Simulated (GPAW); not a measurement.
Ti:

```xyz
1
Lattice="-1.6410 1.6410 1.6410 1.6410 -1.6410 1.6410 1.6410 1.6410 -1.6410" Properties=species:S:1:pos:R:3 pbc="T T T"
Ti    0.0000    0.0000    0.0000
```

This isn't the form of Ti at room conditions, which is hcp.

* Program: GPAW 26.7.0
* Task: relaxation of cell and atoms
* Functional: PBEsol
* Dispersion: D3(BJ)
* Potentials or basis: PAW data sets generated in the run's folder for this functional
* Cutoff: 600 eV
* Basis: pw
* k mesh: 11 × 11 × 11
* Occupations: fermi-dirac, width 0.05 eV
* Spin: no spin polarisation

At the start: pressure -12.6 GPa; volume 17.68 Å³/atom.

Problem. Where does the relaxation end?

Solution. Over 4 steps the energy falls by 81.0 meV/atom and the volume is 15.60 Å³/atom (-11.8 %); space group Im-3m (No. 229, to 0.05 Å).

The path:
```tsv
step	energy change (eV)	largest force (eV/Å)	pressure (GPa)	volume (Å³)
1	0.0000	0.0000	-12.63	17.68
2	-0.0603	0.0000	-7.35	16.65
3	-0.0802	0.0000	0.84	15.49
4	-0.0810	0.0000	-0.04	15.60
```

Final structure:
```xyz
1
Lattice="-1.5740 1.5740 1.5740 1.5740 -1.5740 1.5740 1.5740 1.5740 -1.5740" Properties=species:S:1:pos:R:3 pbc="T T T"
Ti    0.0000    0.0000    0.0000
```

Caveat: the real-space grid changes only in steps as the cell moves; the volume moved by -12 % from the deposited cell, more than functionals usually miss; pairwise dispersion overbinds metals, which lowers pressure and volume.

Run time: the PBEsol+D3(BJ) cell relaxation behind this took 32 s on one thread of Arm Neoverse V1. The host was shared with other jobs, which can slow a run.
